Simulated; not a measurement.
# CdSnAs2 (I-42d): single point with PBE0

Aim: the single point of CdSnAs2 with PBE0.

Program: an electronic-structure code. These are calculated values, not measurements. Logs are shortened: lines on timing, memory, paths and dates and some standing lists are left out, and cuts for length are marked.

**What was measured.**

A printed reference work, data compilation, original work of 1975 reports, for a bulk crystal of CdSnAs2 at 77 K: band gap 0.278 eV (direct).

How close the calculation comes is told below.

**1. The crystal as given**

It takes space group I-42d (No. 122, tetragonal). Conventional cell: a = 6.146 Å, b = 6.146 Å, c = 12.042 Å, α = 90.00°, β = 90.00°, γ = 90.00°. Sn (site symmetry -4) has 4 As at 2.63 Å as nearest neighbours. Around Cd (site symmetry -4) lie 4 As at 2.66 Å. Around As (site symmetry 2) lie 2 Sn at 2.63 Å and 2 Cd at 2.66 Å.

The cell is a database's computed one.

**2. Single point, PBE0**

input reads:

```
crystal:
  lattice:
    - [-3.0730450726, 3.0730450726, 6.021164528]
    - [3.0730450726, -3.0730450726, 6.021164528]
    - [3.0730450726, 3.0730450726, -6.021164528]
  atoms:
    - { symbol: Sn, position: [0.5, 0.5, 0.0] }
    - { symbol: Sn, position: [0.25, 0.75, 0.5] }
    - { symbol: Cd, position: [0.75, 0.25, 0.5] }
    - { symbol: Cd, position: [0.0, 0.0, 0.0] }
    - { symbol: As, position: [0.875, 0.37964141, 0.00464141] }
    - { symbol: As, position: [0.12964141, 0.125, 0.50464141] }
    - { symbol: As, position: [0.375, 0.87035859, 0.99535859] }
    - { symbol: As, position: [0.62035859, 0.625, 0.49535859] }
hamiltonian:
  xc: pbe0
  pseudopotentials: { kind: paw }
kpoints:
  mp_grid: { grid: [4, 4, 4] }
scf:
  occupations: { method: fermi_dirac, width: 0.05 }
output:
  forces: true
  stress: true
  eigenvalues: true
```

Potentials or basis: built-in PAW.

What it wrote:

```text
Warning: output.stress: scf.convergence.dr2_threshold = 1e-7 eV (the SCF's general default) is looser than the 8e-10 eV advised for a printed stress (1e-10 eV for each atom of the cell: 8). What an SCF threshold leaves in a stress goes as its square root, and in the free energy as the threshold itself, and one threshold admits the most on a small cell: of the crystals measured, under no hybrid functional and no lock of the moments, on runs that ended without the residual-converged pass, on stresses that held no estimate of that error, the worst erred by over 100 MPa in a component at 1e-7 eV an atom and by under 5 at 1e-10. Set scf.convergence.dr2_threshold to 8e-10 eV or tighter. The threshold is an SCF's pass mark: one that does not reach it within its budget of iterations ends unconverged, or closes short of it on a stop that the run arms, and scf.convergence.dr2_threshold's page says what that costs each kind of run
Warning: output.stress: scf.exx.energy_threshold = 1e-6 eV is looser than the 8e-8 eV advised for a stress under a hybrid functional (1e-8 eV for each atom of the cell: 8). Every SCF of the exchange loop can meet its threshold on dr2 while the loop round them stops early: no threshold on dr2 bounds what that leaves in the stress. Set scf.exx.energy_threshold to 8e-8 eV or tighter. The threshold is the loop's pass mark: a loop that does not reach it within its budget of cycles ends unconverged, and scf.exx.energy_threshold's page has the law
GPUs: using 1 of 1 available (devices: 1).
Engine: dft, x86_64-unknown-linux-gnu
Pseudopotentials: kind: paw
Pseudopotential: Sn, paw, valence charge 14, recommended cutoff 420 eV (normal), Sn.paw
Pseudopotential: Cd, paw, valence charge 20, recommended cutoff 420 eV (normal), Cd.paw
Pseudopotential: As, paw, valence charge 15, recommended cutoff 420 eV (normal), As.paw
Functional definition: PBE0
  parameter a = 0.25
  parameter kappa = 0.804
  parameter beta = 0.06672455060314922
  exchange = (1 - a)*pbe_x(kappa = kappa, mu = beta*pi^2/3) + a*exact_x
  correlation = pbe_c(beta = beta)
device memory: the entry about to start is reckoned to put 3.2 GiB on a device that reports 52.8 GiB free (of which the cap on the GPU budget leaves the run 18.0 GiB)
GPU FFT provider: cuFFT
GPU libraries: cuBLAS 13.8.2, cuFFT 12.4.0, cuSOLVER 12.3.4
Crystal: 8 atoms, lattice volume = 227.446 Å³
Basis set: ecut = 420 eV, 4445 PW (Γ), exchange–correlation on 100×100×100 points (8 copies of the dense FFT grid, shifted against one another)
Bands: 77, of which v1, the nominal top of the filled ones, is band 64 counted from 1 (63 counted from 0)
Symmetry: 8 space group operations
Space group: I-42d (ITA 122), of the structure as read, at distance tolerance 6.1e-5 Å
k-points: 13 of 64 (time reversal used)
Non-local potential: Sn, projectors of the file, l = 0: 2, l = 1: 2, l = 2: 2, l = 3: 2
Non-local potential: Cd, projectors of the file, l = 0: 3, l = 1: 2, l = 2: 2, l = 3: 1
Non-local potential: As, projectors of the file, l = 0: 2, l = 1: 2, l = 2: 3, l = 3: 1
PAW form: soft (Blöchl's): semilocal exchange-correlation on the pseudo side does not see the compensation charge
PAW frozen core: Sn, regenerated for the run's functional, and the local potential with it (the file was generated under x = pbe(κ = 0.804, μ = 0.2195149727645171), c = pbe(β = 0.06672455060314922))
PAW frozen core: Cd, regenerated for the run's functional, and the local potential with it (the file was generated under x = pbe(κ = 0.804, μ = 0.2195149727645171), c = pbe(β = 0.06672455060314922))
PAW frozen core: As, regenerated for the run's functional, and the local potential with it (the file was generated under x = pbe(κ = 0.804, μ = 0.2195149727645171), c = pbe(β = 0.06672455060314922))
PAW one-centre angular grid: Sn, 590 points (default); XC on 64 Gauss nodes
PAW one-centre angular grid: Cd, 590 points (default); XC on 64 Gauss nodes
PAW one-centre angular grid: As, 590 points (default); XC on 64 Gauss nodes
Initial density: superposition of atomic densities (neutral atoms: chi_scale 0, normalization atom), corrected by the library's trained network
Initial wavefunctions: pseudopotential atomic-orbital guess
GPU buffer pool allocated for 125000 grid points (all kernels)
GPU transforms: local potential and band sums: pruned to the plane-wave sphere, on 50×50×50
Functional: x = pbe(κ = 0.804, μ = 0.2195149727645171), c = pbe(β = 0.06672455060314922), warm-up for x = 0.75 pbe(κ = 0.804, μ = 0.2195149727645171) + 0.25 exact, c = pbe(β = 0.06672455060314922)
SCF iter   1: F=—  HF=-47982.911885 eV  |F-HF|=—  |Δ(HF+E_count)|=         —  Δρ=1.39e-3  dr2=7.65e-3  ethr=1.77e-3  ⟨swp⟩=8.1  Hψ=4087  notcnv=0
preconditioner: auto → none  [insulator: Δε(μ)=0.118 eV  Ē_g=14.347 eV  σ=0.050 eV  W_gap=0.50  n_scr=60 (ndim 8)  ℏωp=20.9 eV  f_vac=0.138  D(μ)=0.32/eV (n_scr^D=0)]
iter 2 solved again at ethr=5.60e-7 eV; its pass at ethr=5.97e-6 eV (dr2=7.17e-4 eV) is discarded
SCF iter   2: F=—  HF=-47982.911090 eV  |F-HF|=—  |Δ(HF+E_count)|=   7.95e-4  Δρ=4.16e-4  dr2=7.16e-4  ethr=5.60e-7  ⟨swp⟩=2.5  Hψ=5022  notcnv=0  defer=2
preconditioner: auto → Kerker (q_TF=auto, 2.479 Å⁻¹)  [metal: Δε(μ)=0.115 eV  Ē_g=14.335 eV  σ=0.050 eV  W_gap=0.49  n_scr=60 (ndim 8)  ℏωp=20.9 eV  f_vac=0.137  D(μ)=0.33/eV (n_scr^D=0)]
SCF iter   3: F=—  HF=-47982.911012 eV  |F-HF|=—  |Δ(HF+E_count)|=   7.79e-5  Δρ=2.67e-4  dr2=2.72e-4  ethr=5.60e-7  ⟨swp⟩=3.3  Hψ=2228  notcnv=0
SCF iter   4: F=—  HF=-47982.911160 eV  |F-HF|=—  |Δ(HF+E_count)|=   1.48e-4  Δρ=8.53e-5  dr2=3.59e-5  ethr=2.12e-7  ⟨swp⟩=3.0  Hψ=2030  notcnv=0
SCF iter   5: F=—  HF=-47982.911177 eV  |F-HF|=—  |Δ(HF+E_count)|=   1.60e-5  Δρ=4.53e-5  dr2=5.90e-6  ethr=2.81e-8  ⟨swp⟩=3.9  Hψ=2240  notcnv=0
[... 66 lines left out ...]
GPU buffer pool allocated for 125000 grid points (all kernels)
GPU transforms: local potential and band sums: pruned to the plane-wave sphere, on 50×50×50
Exchange kernel: α = 0.2500, full range, Wigner–Seitz truncation, v(0) = 20605.2808 eV·Å³, q-mesh 4×4×4, nearest image of the exchange supercell L = 24.58 Å, pair-density grid 32×32×32, without the augmentation charges, whose exchange is taken in its separable form by FFT convolution over the k-point mesh (sized by the pseudopotential files, 40×40×36 at the most), smooth part of the exact exchange by density-matrix convolution in up to 8.83 GiB of GPU memory as planned if the GPU has room (build and FFT work areas not counted)
Frozen-core exchange: fock
SCF iter   1: F=—  HF=-48000.501262 eV  |F-HF|=—  |Δ(HF+E_count)|=         —  Δρ=6.14e-7  dr2=8.83e-10  ethr=1.15e-10  ⟨swp⟩=11.4  Hψ=2447  notcnv=0
preconditioner: auto → none  [insulator: Δε(μ)=0.729 eV  Ē_g=12.373 eV  σ=0.050 eV  W_gap=1.00  n_scr=60 (ndim 8)  ℏωp=17.8 eV  f_vac=0.136  D(μ)=0.00/eV (n_scr^D=0)]
SCF iter   2: F=-48000.501262 eV  HF=-48000.501262 eV  |F-HF|=7.28e-11  |Δ(HF+E_count)|=  3.57e-10  Δρ=3.17e-7  dr2=1.79e-10  ethr=4.03e-12 (applied; sched 1.00e-12)  ⟨swp⟩=3.1  Hψ=2271  notcnv=0
SCF 5 converged in 2 iterations: F = -48000.501262 eV  dr2 = 1.79e-10
  Residual-converged pass: ⟨swp⟩=3.9  Hψ=2607  notcnv=0  max |occ|·‖R‖ = 2.7e-7 eV (tolerance 2.7e-7 eV)  dr2=1.85e-10  dr2_onsite=1.52e-11  max |Δocc| = 1.3e-15
hybrid outer 4: dexx = +3.582e-10 eV, tail = 4.00e-10 eV, Δε = 4.70e-5 eV (about 1.24e-5 eV left of the loop's levels), ΔF = 4.47e-5 eV/Å (tail 3.79e-5)
hybrid SCF converged: 4 outer / 22 inner (+10 warm-up), last move |dexx| = 3.58e-10 eV, tail = 4.00e-10 eV
Stability not checked: this state was not tested for a lower state beside it, because the functional holds exact exchange (a hybrid, or Hartree-Fock), whose exchange loop this test does not read (fock_operator; see scf.lower_state_search)
Free energy (F): -48000.501262 eV
Frozen-core exchange: fock
Harris-Foulkes:  -48000.501262 eV  (|F-HF|=7.28e-11)
Internal energy: -48000.501242 eV  (E = F + TS)
E sigma→0 (E₀):  -48000.501252 eV
Entropy (-TS):   -0.000020 eV (-0.003 meV/atom)
Fermi energy:    7.834638 eV
--- Per-component energies (eV) ---
  E_band       = -2681.633923
  E_kinetic    = 1792.145266
  E_local      = -17855.293667  (includes V_loc(G=0)·N_el)
  E_nonlocal   = -2681.314890
  E_hartree    = 9144.670603
  E_xc         = -1098.645953
  E_vxc        = -730.678039  (∫ρ·V_xc dr)
  E_exx        = -546.634462  (= α·E_x^exact, valence–valence)
  E_paw        = -23588.844389  (= ΣΔE_a)
  E_vpaw       = -402.563683  (= ΣTr[D̂ρ^β])
  E_aug_tail   = 0.000060  (compensation charges beyond the density's cutoff)
  E_ewald      = -13162.753431
  E_core_change = -3.830379  (= ΣΔE_core)
  E_smearing   = -0.000020  (= −TS)
  E_closure    = 0.000000  (closes the sum)
  Σ components = -48000.501262   (vs F -48000.501262, Δ=7.28e-12)
--- Forces (eV/Å), atoms counted from 1 ---
  atom   1  Sn    -0.00000000     0.00000000     0.00000000
  atom   2  Sn    -0.00000000     0.00000000     0.00000000
  atom   3  Cd    -0.00000000    -0.00000000     0.00000000
  atom   4  Cd    -0.00000000     0.00000000     0.00000000
  atom   5  As     0.08234959    -0.00000000    -0.00000000
  atom   6  As     0.00000000     0.08234959    -0.00000000
  atom   7  As    -0.08234959     0.00000000     0.00000000
  atom   8  As     0.00000000    -0.08234959     0.00000000
  max |Σ_I F_I| component: 2.78e-17 eV/Å
--- Stress (GPa, compression-positive) ---
       -0.324391      -0.000000       0.000000
       -0.000000      -0.324391      -0.000000
        0.000000       0.000000      -0.320018
  P = ⅓ Tr σ = -0.3229 GPa (-3.229 kbar)
--- Band table (eV; the first three rows and the last of 13) ---
  k-point 0: bands = ["-100.2023", "-100.2023", "-59.9201", "-59.9200", "-59.9031", "-59.9031", "-59.9029", "-59.9029", "-31.3225", "-31.3224", "-31.3222", "-31.3222", "-31.3201", "-31.3199", "-31.3199", "-31.3199", "-31.2552", "-31.2552", "-31.2550", "-31.2550", "-31.2280", "-31.2278", "-31.2276", "-31.2276", "-31.2145", "-31.2144", "-31.2144", "-31.2144", "-16.4070", "-16.4050", "-16.4050", "-16.3937", "-16.3833", "-16.3833", "-16.3496", "-16.3457", "-16.3421", "-16.3370", "-5.9376", "-4.2896", "-4.2896", "-4.2706", "-2.3970", "-2.3811", "-2.3811", "-2.3297", "-2.2448", "-2.2091", "-2.2026", "-1.8305", "-1.8259", "-1.8259", "-1.0122", "0.7844", "2.8083", "3.6799", "3.6799", "3.9328", "4.1492", "5.0837", "5.0837", "7.3506", "7.3506", "7.4656", "8.1942", "10.0010", "10.5475", "11.8633", "11.8633", "12.2076", "12.9655", "13.1088", "13.1088", "13.2404", "14.3836", "14.3836", "14.7981"]
  k-point 1: bands = ["-100.2023", "-100.2023", "-59.9201", "-59.9200", "-59.9031", "-59.9031", "-59.9030", "-59.9030", "-31.3224", "-31.3224", "-31.3223", "-31.3223", "-31.3201", "-31.3199", "-31.3199", "-31.3199", "-31.2552", "-31.2551", "-31.2551", "-31.2551", "-31.2279", "-31.2278", "-31.2277", "-31.2277", "-31.2145", "-31.2144", "-31.2144", "-31.2144", "-16.4070", "-16.4051", "-16.4016", "-16.3930", "-16.3863", "-16.3854", "-16.3485", "-16.3459", "-16.3413", "-16.3377", "-5.6481", "-4.5664", "-4.3868", "-4.2952", "-2.4324", "-2.3843", "-2.3804", "-2.2791", "-2.2306", "-2.2124", "-2.2069", "-2.0313", "-1.9935", "-1.8296", "-0.6171", "0.7993", "2.5846", "3.5185", "3.9871", "4.4772", "4.5443", "4.7837", "5.5638", "5.8368", "6.3380", "7.1082", "10.0109", "10.4279", "11.2948", "11.5339", "12.3967", "12.4086", "12.7568", "13.0587", "13.3743", "13.5534", "14.7092", "14.8617", "15.7156"]
  k-point 2: bands = ["-100.2023", "-100.2023", "-59.9200", "-59.9200", "-59.9030", "-59.9030", "-59.9030", "-59.9030", "-31.3224", "-31.3224", "-31.3223", "-31.3223", "-31.3200", "-31.3200", "-31.3199", "-31.3199", "-31.2551", "-31.2551", "-31.2551", "-31.2551", "-31.2278", "-31.2278", "-31.2278", "-31.2278", "-31.2145", "-31.2145", "-31.2144", "-31.2144", "-16.4060", "-16.4060", "-16.3945", "-16.3945", "-16.3893", "-16.3893", "-16.3468", "-16.3468", "-16.3393", "-16.3393", "-5.0735", "-5.0735", "-4.4032", "-4.4032", "-2.3936", "-2.3936", "-2.2398", "-2.2398", "-2.2351", "-2.2351", "-2.1769", "-2.1769", "-2.0818", "-2.0818", "0.1600", "0.1600", "2.4961", "2.4961", "4.1286", "4.1286", "5.7406", "5.7406", "6.3044", "6.3044", "6.6899", "6.6899", "9.2965", "9.2965", "11.2242", "11.2242", "12.7547", "12.7547", "13.0750", "13.0750", "13.9280", "13.9280", "14.3732", "14.3732", "14.6170"]
  k-point 12: bands = ["-100.2023", "-100.2023", "-59.9201", "-59.9201", "-59.9030", "-59.9030", "-59.9030", "-59.9030", "-31.3225", "-31.3225", "-31.3222", "-31.3222", "-31.3200", "-31.3200", "-31.3199", "-31.3199", "-31.2552", "-31.2552", "-31.2550", "-31.2550", "-31.2279", "-31.2279", "-31.2276", "-31.2276", "-31.2145", "-31.2145", "-31.2144", "-31.2144", "-16.4076", "-16.4076", "-16.4003", "-16.4003", "-16.3807", "-16.3807", "-16.3491", "-16.3491", "-16.3383", "-16.3383", "-5.2361", "-5.2361", "-4.2920", "-4.2920", "-2.3953", "-2.3953", "-2.3434", "-2.3434", "-2.2431", "-2.2431", "-2.1861", "-2.1861", "-1.9290", "-1.9290", "0.2442", "0.2442", "3.7676", "3.7676", "4.2656", "4.2656", "4.8847", "4.8847", "5.6682", "5.6682", "6.1769", "6.1769", "10.0665", "10.0665", "10.1721", "10.1721", "11.0695", "11.0695", "11.8180", "11.8180", "14.7385", "14.7385", "15.0570", "15.0570", "15.5608"]
```

It took 76 s on 1 × NVIDIA H100 80GB HBM3 with 2 threads of AMD EPYC 7R13 (Zen 3), shared host; peak memory 5.1 GiB.

Results:

- Free energy: -48000.5013 eV
- Pressure: -0.3 GPa
- Largest force: 0.082 eV/Å
- Band gap on the k mesh: 0.73 eV, direct

Forces in eV/Å, atoms in the order of the input:
```
Sn   0.000  0.000  0.000
Sn   0.000  0.000  0.000
Cd   0.000  0.000  0.000
Cd   0.000  0.000  0.000
As   0.082  0.000  0.000
As   0.000  0.082  0.000
As  -0.082  0.000  0.000
As   0.000 -0.082  0.000
```

Levels at points of the mesh, in eV from the valence-band top:
```csv
k point,band 61,band 62,band 63,band 64,band 65,band 66,band 67,band 68
"(0.00, 0.00, 0.00)",-2.38,-0.11,-0.11,0.00,0.73,2.54,3.08,4.40
"(0.00, 0.00, -0.50)",-1.16,-1.16,-0.78,-0.78,1.83,1.83,3.76,3.76
"(0.00, -0.50, 0.00)",-2.23,-1.73,-1.43,-0.92,3.13,3.47,3.81,4.66
"(-0.50, -0.50, -0.50)",-1.80,-1.80,-1.29,-1.29,2.60,2.60,2.71,2.71
```

Caveat: spin-orbit coupling is left out, which moves the levels of the heavy elements; the PAW data sets come from PBE, with cores solved anew for the run's functional, which leaves a small shift of forces and pressure; the thresholds are loose for stress.

**3. Against experiment**

Step 2. Against the measured gap of CdSnAs2, 0.278 eV (direct; 77 K; a printed reference work, data compilation, original work of 1975), the calculated 0.73 eV is off by +0.45 eV. 2 values of this kind are on record (0.26 to 0.278 eV); this one was drawn at random. Spin-orbit coupling on As, Cd, Sn is left out. The value is that of PBE0, without temperature or zero-point motion. The cell is a database's relaxed one, not the measured one, which moves gaps too.
